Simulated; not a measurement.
**SCF questions for Al**

We look at Al: a measured crystal structure (space group Fm-3m), with 1 atom per cell. Source: COD entry 4313214, which need not be the ambient phase.

```
Al
1.0
     0.00000    2.02522    2.02522
     2.02522    0.00000    2.02522
     2.02522    2.02522    0.00000
Al
1
Cartesian
  0.0000 0.0000 0.0000
```

Numbers behind element symbols give the atom's place in this list.

Method: DFT, r2SCAN, PAW, plane waves, scalar-relativistic in a development build ahead of 0.2.0.

```
Plane-wave cutoff : 500 eV
k-point mesh      : 11×11×11 (Γ-centred)
Occupations       : Fermi–Dirac smearing, 0.1 eV
Spin              : off
```

The starting density is a sum of atomic densities corrected by a trained network, so it is already close to self-consistency.

Default run: converged in 6 iterations, with no gap on the k-mesh. The search for lower states is off, and runs that name a mixer don't switch to direct minimisation.

Question: What happens with 0 bands beyond the filled ones (limit 60 iterations)?

Answer: Input refused. inconsistent input (scf.n_extra_bands, scf.occupations.method): n_bands = 2 leaves no empty band above the 2 bands per channel that the deck's 3 electrons occupy, and the occupations search for the Fermi level (a smearing at a finite width, or tetrahedra): [...]

Question: Outcome with cold smearing, width 2.0 eV (limit 60 iterations)?

Answer: Converged in 6 iterations: free energy shifted by -0.6 meV/atom, zero-width estimate shifted by +6.2 meV/atom, pressure -3.2 GPa against -3.4.

Question: Change to cutoff 300 eV (limit 60 iterations). Does it converge, and to what?

Answer: Converged in 6 iterations: free energy shifted by +28.7 meV/atom, so these numbers say nothing of the material, pressure -3.0 GPa against -3.4.

Question: Rank these settings by the iterations they needed, fewest first.
A. iteration limit 10
B. linear mixing, β 0.3, no preconditioner
C. Anderson, β 1.0, backtracking line search

Answer: C (4), A (6), B (16).

Run times: 6 of the runs behind this needed 0.58 to 1.8 s of wall time each (median 1.2 s), on 2 threads of AMD EPYC 7R13 (Zen 3). Launch command: `dft run input.yaml --threads 2 --pin off --max-ram 5120MiB --backend cpu --events-out ev --progress --plain --runs-dir out`. The hosts were shared with other jobs.
